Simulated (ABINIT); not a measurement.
# TiAs (P6_3/mmc) in ABINIT: a series of runs

The runs below take TiAs through single point, relaxation of cell and atoms, with PBEsol, LDA.

All numbers are computed with ABINIT 10.8.3 (patched build); they aren't measurements. Logs are shortened: lines on timing, memory, paths and dates and some standing lists are left out, and cuts for length are marked. The log counts tension as positive stress, the text compression.

**1. Starting point**

The structure is hexagonal, space group P6_3/mmc (No. 194). Conventional cell: a = 3.680 Å, b = 3.680 Å, c = 6.024 Å, α = 90.00°, β = 90.00°, γ = 120.00°. As (site symmetry -6m2) has 6 Ti at 2.60 Å as nearest neighbours. Ti (site symmetry -3m) has 6 As at 2.60 Å as nearest neighbours.

The cell is a database's computed one.

**2. Single point, PBEsol**

run.abi

```
# Pseudopotentials
pp_dirpath "./"
pseudos "As.upf, Ti.upf"

# Structure
acell 3*1.0 Angstrom
rprim
     3.6801875022     0.0000000000     0.0000000000
    -1.8400937511     3.1871358676     0.0000000000
     0.0000000000     0.0000000000     6.0236670400
ntypat 2
znucl 33 22
natom 4
typat 1 1 2 2
xred
     0.3333333333     0.6666666667     0.2500000000
     0.6666666667     0.3333333333     0.7500000000
     0.0000000000     0.0000000000     0.0000000000
     0.0000000000     0.0000000000     0.5000000000

# Plane-wave basis
ecut 38.0

# k points
kptopt 1
ngkpt 6 6 4
nshiftk 1
shiftk 0.0 0.0 0.0

# Exchange and correlation
ixc -116133

# Bands and occupations
nband 33
occopt 3
tsmear 0.05 eV

# SCF cycle
nstep 100
tolvrs 1.0e-10

# Output
iomode 3
prtwf 0
prtden 0
prteig 0
prtebands 0
prtvol 2
```

Potentials or basis: PseudoDojo NC SR PBEsol v0.4.1 standard.

The run is started by

```sh
> mpirun --bind-to none -np 4 abinit run.abi > log 2>&1
```

run.abo:

```text
.Version 10.8.3 of ABINIT
 Symmetries : space group P6_3/m m c (#194); Bravais hP (primitive hexag.)
================================================================================
 Values of the parameters that define the memory need of the present run
     intxc =       0    ionmov =       0      iscf =       7    lmnmax =       6
     lnmax =       6     mgfft =      64  mpssoang =       3    mqgrid =    3159
     natom =       4  nloc_mem =       1    nspden =       1   nspinor =       1
    nsppol =       1      nsym =      24    n1xccc =    2501    ntypat =       2
    occopt =       3   xclevel =       2
       mpw =        5354          nfft =      102400          nkpt =          21
================================================================================
================================================================================

--------------------------------------------------------------------------------
------------- Echo of variables that govern the present computation ------------
--------------------------------------------------------------------------------
 -outvars: echo values of preprocessed input variables --------
            acell      1.8897261259E+00  1.8897261259E+00  1.8897261259E+00 Bohr
              amu      7.49215900E+01  4.78800000E+01
             ecut      3.80000000E+01 Hartree
              ixc     -116133
         kptrlatt        6    0    0      0    6    0      0    0    4
          kptrlen      4.17272788E+01
            natom           4
            nband          33
            ngfft          40      40      64
             nkpt          21
            nstep         100
             nsym          24
           ntypat           2
           occopt           3
           prtden           0
        prtebands           0
           prteig           0
           prtvol           2
            prtwf           0
            rprim      3.6801875022E+00  0.0000000000E+00  0.0000000000E+00
                      -1.8400937511E+00  3.1871358676E+00  0.0000000000E+00
                       0.0000000000E+00  0.0000000000E+00  6.0236670400E+00
          spgroup         194
           tolvrs      1.00000000E-10
           tsmear      1.83746611E-03 Hartree
            typat      1  1  2  2
           xangst      1.8070211079E-16  2.1247572451E+00  1.5059167600E+00
                       1.8400937511E+00  1.0623786225E+00  4.5177502800E+00
                      -6.8097148331E-17 -3.5384316228E-16  0.0000000000E+00
                      -6.8097148331E-17 -3.5384316228E-16  3.0118335200E+00
            xcart      3.4147749977E-16  4.0152092772E+00  2.8457702448E+00
                       3.4772732356E+00  2.0076046386E+00  8.5373107344E+00
                      -1.2868496030E-16 -6.6866666824E-16  0.0000000000E+00
                      -1.2868496030E-16 -6.6866666824E-16  5.6915404896E+00
             xred      3.3333333333E-01  6.6666666667E-01  2.5000000000E-01
                       6.6666666667E-01  3.3333333333E-01  7.5000000000E-01
                      -7.4014868308E-17 -1.1102230246E-16  0.0000000000E+00
                      -7.4014868308E-17 -1.1102230246E-16  5.0000000000E-01
            znucl       33.00000   22.00000

================================================================================

 chkinp: Checking input parameters for consistency.

================================================================================
== DATASET  1 ==================================================================

--- !DatasetInfo
iteration_state: {dtset: 1, }
dimensions: {natom: 4, nkpt: 21, mband: 33, nsppol: 1, nspinor: 1, nspden: 1, mpw: 5354, }
cutoff_energies: {ecut:  38.0, pawecutdg:  -1.0, }
electrons: {nelect:   5.40000000E+01, charge:   0.00000000E+00, occopt:   3.00000000E+00, tsmear:   1.83746611E-03, }
meta: {optdriver: 0, ionmov: 0, optcell: 0, iscf: 7, paral_kgb: 0, }
...

 Real(R)+Recip(G) space primitive vectors, cartesian coordinates (Bohr,Bohr^-1):
 R(1)=  6.9545465  0.0000000  0.0000000  G(1)=  0.1437908  0.0830177  0.0000000
 R(2)= -3.4772732  6.0228139  0.0000000  G(2)=  0.0000000  0.1660353  0.0000000
 R(3)=  0.0000000  0.0000000 11.3830810  G(3)=  0.0000000  0.0000000  0.0878497
 Unit cell volume ucvol=  4.7679104E+02 bohr^3
 Angles (23,13,12)=  9.00000000E+01  9.00000000E+01  1.20000000E+02 degrees

 getcut: wavevector=  0.0000  0.0000  0.0000  ngfft=  40  40  64
         ecut(hartree)=     38.000   => boxcut(ratio)=   2.02611

--- Pseudopotential description ------------------------------------------------
- pspini: atom type   1  psp file is ./As.upf
12 -116133 2 -1 1342                          pspcod,pspxc,lmax,lloc,mmax
     nproj     2     2     2

- pspini: atom type   2  psp file is ./Ti.upf
[... 104 lines left out ...]
  1.74E-17 6.67E-18 3.67E-17 2.09E-17 8.45E-17 3.35E-16 2.24E-16 2.06E-16
  2.90E-16 4.05E-16 6.51E-16 1.13E-12 5.79E-12 8.51E-11 9.36E-10 1.39E-11
  4.65E-06
   0.3333  0.0000  0.0000    1  5.83558E-05 kpt; spin; max resid(k); each band:
  8.87E-18 6.10E-18 2.98E-17 1.85E-17 3.88E-18 1.76E-18 8.03E-18 4.33E-18
  6.91E-18 1.23E-17 5.47E-18 7.90E-19 2.35E-17 2.54E-17 2.55E-17 3.05E-17
  2.30E-17 1.07E-17 4.46E-17 4.24E-17 9.66E-17 6.26E-17 1.20E-16 2.42E-16
  4.65E-16 1.34E-16 5.60E-16 1.60E-09 1.34E-10 1.46E-09 1.24E-08 2.59E-09
[... 94 lines left out ...]
  1.60E-17 1.60E-17 5.12E-17 5.42E-17 1.01E-16 1.79E-16 4.99E-16 4.98E-16
  1.71E-16 1.73E-16 7.29E-16 4.21E-12 2.89E-15 4.43E-14 5.31E-10 6.57E-06
  1.73E-09
   0.3333  0.1667  0.5000    1  5.30229E-07 kpt; spin; max resid(k); each band:
  6.40E-18 6.38E-18 2.10E-17 2.13E-17 1.22E-17 1.23E-17 1.68E-18 1.68E-18
  6.41E-18 6.42E-18 3.52E-18 3.53E-18 2.50E-17 2.49E-17 2.90E-17 2.74E-17
  1.94E-17 1.94E-17 3.72E-17 5.39E-17 6.85E-17 6.38E-17 1.33E-16 1.47E-16
  4.19E-16 4.56E-16 5.78E-16 2.80E-12 1.88E-14 1.18E-07 1.00E-13 5.30E-07
  3.18E-10
   0.3333  0.3333  0.5000    1  4.95006E-06 kpt; spin; max resid(k); each band:
  6.41E-18 6.33E-18 2.29E-17 2.30E-17 1.19E-17 1.19E-17 5.29E-19 5.24E-19
  6.52E-18 6.52E-18 2.65E-18 2.61E-18 1.99E-17 1.79E-17 3.38E-17 3.35E-17
  2.04E-17 2.04E-17 4.92E-17 5.20E-17 8.19E-17 7.19E-17 5.47E-17 6.26E-17
  4.08E-16 8.28E-16 1.66E-16 1.19E-09 1.24E-16 1.41E-07 2.32E-13 4.95E-06
  1.02E-14
 reduced coordinates (array xred) for    4 atoms
       0.333333333333      0.666666666667      0.250000000000
       0.666666666667      0.333333333333      0.750000000000
      -0.000000000000     -0.000000000000      0.000000000000
      -0.000000000000     -0.000000000000      0.500000000000
 rms dE/dt=  1.1102E-27; max dE/dt=  2.6926E-27; dE/dt below (all hartree)
    1      -0.000000000000      0.000000000000      0.000000000000
    2       0.000000000000     -0.000000000000     -0.000000000000
    3       0.000000000000      0.000000000000      0.000000000000
    4       0.000000000000      0.000000000000      0.000000000000

 cartesian coordinates (angstrom) at end:
    1      0.00000000000000     2.12475724506666     1.50591676000000
    2      1.84009375110000     1.06237862253333     4.51775028000000
    3     -0.00000000000000    -0.00000000000000     0.00000000000000
    4     -0.00000000000000    -0.00000000000000     3.01183352000000

 cartesian forces (hartree/bohr) at end:
    1      0.00000000000000    -0.00000000000000    -0.00000000000000
    2     -0.00000000000000     0.00000000000000     0.00000000000000
    3     -0.00000000000000     0.00000000000000    -0.00000000000000
    4     -0.00000000000000     0.00000000000000    -0.00000000000000
 frms,max,avg= 1.3224649E-28 2.5706771E-28   0.000E+00  0.000E+00  0.000E+00 h/b

 cartesian forces (eV/Angstrom) at end:
    1      0.00000000000000    -0.00000000000000    -0.00000000000000
    2     -0.00000000000000     0.00000000000000     0.00000000000000
    3     -0.00000000000000     0.00000000000000    -0.00000000000000
    4     -0.00000000000000     0.00000000000000    -0.00000000000000
 frms,max,avg= 6.8003881E-27 1.3218953E-26   0.000E+00  0.000E+00  0.000E+00 e/A
 length scales=  1.889726125908  1.889726125908  1.889726125908 bohr
              =  1.000000000000  1.000000000000  1.000000000000 angstroms
 Fermi (or HOMO) energy (hartree) =   0.30736   Average Vxc (hartree)=  -0.43241
 Eigenvalues (hartree) for nkpt=  21  k points:
 kpt#   1, nband= 33, wtk=  0.00694, kpt=  0.0000  0.0000  0.0000 (reduced coord)
  -1.79035   -1.78930   -0.99374   -0.99374   -0.99351   -0.99351   -0.99291   -0.99287
  -0.99286   -0.99286   -0.99250   -0.99250   -0.92352   -0.92352   -0.92259   -0.92239
  -0.92239   -0.91227   -0.16200   -0.08474    0.08873    0.20313    0.20313    0.25897
   0.30073    0.30073    0.30641    0.30641    0.33763    0.33915    0.33915    0.36453
   0.36453
      occupation numbers for kpt#   1
   2.00000    2.00000    2.00000    2.00000    2.00000    2.00000    2.00000    2.00000
   2.00000    2.00000    2.00000    2.00000    2.00000    2.00000    2.00000    2.00000
   2.00000    2.00000    2.00000    2.00000    2.00000    2.00000    2.00000    2.00000
   1.94729    1.94729    1.25163    1.25163    0.00000    0.00000    0.00000    0.00000
   0.00000
 kpt#   2, nband= 33, wtk=  0.04167, kpt=  0.1667  0.0000  0.0000 (reduced coord)
  -1.79031   -1.78926   -0.99388   -0.99380   -0.99350   -0.99345   -0.99289   -0.99289
  -0.99278   -0.99274   -0.99256   -0.99245   -0.92423   -0.92373   -0.92297   -0.92244
  -0.92236   -0.91211   -0.14954   -0.08337    0.10443    0.18986    0.20573    0.23288
   0.26062    0.26898    0.27300    0.31571    0.34189    0.34717    0.36211    0.36345
[... 220 lines left out ...]
   2.00000    2.00000    2.00000    2.00000    2.00000    2.00000    2.00000    2.00000
   2.00000    2.00000    1.22814    1.22814    0.00000    0.00000    0.00000    0.00000
   0.00000
 kpt#  21, nband= 33, wtk=  0.01389, kpt=  0.3333  0.3333  0.5000 (reduced coord)
  -1.78965   -1.78965   -0.99389   -0.99389   -0.99366   -0.99366   -0.99276   -0.99276
  -0.99253   -0.99253   -0.99242   -0.99242   -0.92488   -0.92488   -0.92452   -0.92452
  -0.91660   -0.91660   -0.08150   -0.08150    0.13582    0.13582    0.16753    0.16753
   0.21050    0.21050    0.31718    0.31718    0.34397    0.34397    0.37524    0.37581
   0.37691
      occupation numbers for kpt#  21
   2.00000    2.00000    2.00000    2.00000    2.00000    2.00000    2.00000    2.00000
   2.00000    2.00000    2.00000    2.00000    2.00000    2.00000    2.00000    2.00000
   2.00000    2.00000    2.00000    2.00000    2.00000    2.00000    2.00000    2.00000
   2.00000    2.00000    0.00948    0.00948    0.00000    0.00000    0.00000    0.00000
   0.00000
 Total charge density [el/Bohr^3]
)     Maximum=    2.4012E+00  at reduced coord.    0.7750    0.4000    0.7500
)Next maximum=    2.4012E+00  at reduced coord.    0.6250    0.4000    0.7500
)     Minimum=    7.7561E-03  at reduced coord.    0.6500    0.3250    0.2500
)Next minimum=    7.7561E-03  at reduced coord.    0.6750    0.3250    0.2500
   Integrated=    5.4000E+01

--- !EnergyTerms
iteration_state     : {dtset: 1, }
comment             : Components of total free energy in Hartree
kinetic             :  1.99310805455280E+02
hartree             :  8.10363767494376E+01
xc                  : -6.44157444183122E+01
Ewald energy        : -2.10875060601937E+02
psp_core            :  9.86713507978429E+00
local_psp           : -2.42000852146866E+02
non_local_psp       : -1.03530282332242E+02
internal            : -3.30607622214854E+02
'-kT*entropy'       : -9.40942909064984E-04
total_energy        : -3.30608563157763E+02
total_energy_eV     : -8.99631730831470E+03
band_energy         : -3.56201534825578E+01
...

 Cartesian components of stress tensor (hartree/bohr^3)
  sigma(1 1)=  1.79875285E-04  sigma(3 2)=  0.00000000E+00
  sigma(2 2)=  1.79875285E-04  sigma(3 1)=  0.00000000E+00
  sigma(3 3)=  1.25619152E-04  sigma(2 1)=  0.00000000E+00

-Cartesian components of stress tensor (GPa)         [Pressure= -4.7600E+00 GPa]
- sigma(1 1)=  5.29211359E+00  sigma(3 2)=  0.00000000E+00
- sigma(2 2)=  5.29211358E+00  sigma(3 1)=  0.00000000E+00
- sigma(3 3)=  3.69584305E+00  sigma(2 1)=  0.00000000E+00

== END DATASET(S) ==============================================================
================================================================================

 -outvars: echo values of variables after computation  --------
            acell      1.8897261259E+00  1.8897261259E+00  1.8897261259E+00 Bohr
           etotal     -3.3060856316E+02
            fcart      2.5166549714E-28 -2.5706771369E-28 -4.1580705961E-31
                      -1.3551219077E-28  2.3471399946E-28  5.0820862842E-31
                      -5.8076653186E-29  1.1176857117E-29 -4.6200784401E-32
                      -5.8076653186E-29  1.1176857117E-29 -4.6200784401E-32
            rprim      3.6801875022E+00  0.0000000000E+00  0.0000000000E+00
                      -1.8400937511E+00  3.1871358676E+00  0.0000000000E+00
                       0.0000000000E+00  0.0000000000E+00  6.0236670400E+00
           strten      1.7987528470E-04  1.7987528463E-04  1.2561915205E-04
                       0.0000000000E+00  0.0000000000E+00  0.0000000000E+00
           xangst      1.8070211079E-16  2.1247572451E+00  1.5059167600E+00
                       1.8400937511E+00  1.0623786225E+00  4.5177502800E+00
                      -6.8097148331E-17 -3.5384316228E-16  0.0000000000E+00
                      -6.8097148331E-17 -3.5384316228E-16  3.0118335200E+00
             xred      3.3333333333E-01  6.6666666667E-01  2.5000000000E-01
                       6.6666666667E-01  3.3333333333E-01  7.5000000000E-01
                      -7.4014868308E-17 -1.1102230246E-16  0.0000000000E+00
                      -7.4014868308E-17 -1.1102230246E-16  5.0000000000E-01
 Calculation completed.
```

Wall time 1.7 min (4 MPI ranks of Arm Neoverse V2, shared host); peak memory 0.36 GiB.

Results:

```yaml
Free_energy: -8996.3173 eV
Pressure: -4.8 GPa
Band_gap_on_the_k_mesh: none (metal or under the smearing width)
Valence_electrons_inside_the_program's_atomic_spheres: As 12.43; Ti 9.50
```

Stress tensor (GPa, compression positive):
```
-5.29  0.00  0.00
 0.00 -5.29  0.00
 0.00  0.00 -3.70
```

**3. Relaxation of cell and atoms, LDA**

run.abi

```
pp_dirpath "./"
pseudos "As.upf, Ti.upf"

acell 6.9545464664 6.9545464664 11.3830809715
rprim
     1.0000000000     0.0000000000     0.0000000000
    -0.5000000000     0.8660254038     0.0000000000
     0.0000000000     0.0000000000     1.0000000000
ntypat 2
znucl 33 22
natom 4
typat 1 1 2 2
chkprim 0
chksymtnons 0
tolsym 1.0e-6
xred
            1/3            2/3            1/4
            2/3            1/3            3/4
            0.0            0.0            0.0
            0.0            0.0            1/2

ecut 42.0
ecutsm 0.5

kptopt 1
ngkpt 6 6 4
nshiftk 1
shiftk 0.0 0.0 0.0

ixc 7

nband 33
occopt 3
tsmear 0.05 eV

nstep 80
tolvrs 1.0e-12

iomode 3
prteig 0
prtebands 0
prtwf 0
prtden 0

ionmov 2
optcell 2
ntime 50
tolmxf 2.0e-5
dilatmx 1.08
```

Potentials or basis: PseudoDojo NC SR LDA v0.4.1 standard.

The run is started by

```sh
> mpirun --bind-to none -np 4 abinit run.abi > log 2>&1
```

Wall time 13 min (4 MPI ranks of Arm Neoverse V2, shared host); peak memory 0.44 GiB.

Results (log left out):

* Free energy: -9001.1984 eV
* Relaxed volume: 16.65 Å³/atom
* Relaxed cell: a = 3.578 Å, b = 3.578 Å, c = 6.006 Å, α = 90.00°, β = 90.00°, γ = 120.00°
* Space group after relaxing (to 0.05 Å): P6_3/mmc (No. 194)
* Energy gained by relaxing: 23.8 meV/atom
* Ionic steps: 9
* Pressure after relaxing: 0.0 GPa
* Band gap on the k mesh: none (metal or under the smearing width)

Step by step:
```csv
step,energy change (eV),largest force (eV/Å),pressure (GPa),volume (Å³)
1,0.0000,0.0000,-6.86,70.65
2,-0.0528,0.0000,-4.49,69.18
3,-0.0894,0.0000,0.46,66.54
4,-0.0906,0.0000,0.11,66.69
5,-0.0937,0.0000,-0.42,66.88
6,-0.0949,0.0000,-0.33,66.77
7,-0.0951,0.0000,-0.08,66.63
8,-0.0952,0.0000,-0.01,66.60
9,-0.0952,0.0000,0.00,66.59
```

Final structure:
```
CELL_PARAMETERS angstrom
3.57803 0.00000 0.00000
-1.78901 3.09866 0.00000
0.00000 0.00000 6.00644
ATOMIC_POSITIONS crystal
As 0.33333 0.66667 0.25000
As 0.66667 0.33333 0.75000
Ti 0.00000 0.00000 0.00000
Ti 0.00000 0.00000 0.50000
```

**4. Single point, LDA (cell relaxed)**

run.abi

```
# Pseudopotentials
pp_dirpath "./"
pseudos "As.upf, Ti.upf"

# Structure
acell 3*1.0
rprim
     6.7614935910     0.0000000000     0.0000000000
    -3.3807467955     5.8556252162     0.0000000000
     0.0000000000     0.0000000000    11.3505290973
ntypat 2
znucl 33 22
natom 4
typat 1 1 2 2
xred
     0.3333333300     0.6666666700     0.2500000000
     0.6666666700     0.3333333300     0.7500000000
     0.0000000000     0.0000000000     0.0000000000
     0.0000000000     0.0000000000     0.5000000000
chkprim 0
chksymtnons 0
tolsym 1.0e-6

# Plane-wave basis
ecut 42.0

# k points
kptopt 1
ngkpt 6 6 4
nshiftk 1
shiftk 0.0 0.0 0.0

# Exchange and correlation
ixc 7

# Bands and occupations
nband 33
occopt 3
tsmear 0.05 eV

# SCF cycle
nstep 100
tolvrs 1.0e-10

# Output
iomode 3
prtwf 0
prtden 0
prteig 0
prtebands 0
enunit 1
```

The run is started by

```sh
> mpirun --bind-to none -np 4 abinit run.abi > log 2>&1
```

It took 1.8 min on 4 MPI ranks of Arm Neoverse V2, shared host; peak memory 0.36 GiB.

It converged, with:

| Quantity | Value |
| --- | --- |
| Free energy | -9001.1985 eV |
| Pressure | 0.0 GPa |
| Band gap on the k mesh | none (metal or under the smearing width) |
| Valence electrons inside the program's atomic spheres | As 12.48; Ti 9.57 |

Levels at points of the mesh, in eV from the Fermi level:
```csv
k point,band 25,band 26,band 27,band 28,band 29,band 30
"(0.00, 0.00, 0.00)",-0.12,-0.12,-0.01,-0.01,0.82,1.17
"(0.50, 0.00, 0.00)",-2.91,-1.55,-1.17,0.51,1.18,1.29
"(0.00, 0.00, 0.50)",-1.90,-1.90,0.49,0.49,0.49,0.49
"(0.50, 0.00, 0.50)",-2.24,-2.24,-0.34,-0.34,1.44,1.44
```

(Part 1 of 2 ends here.)
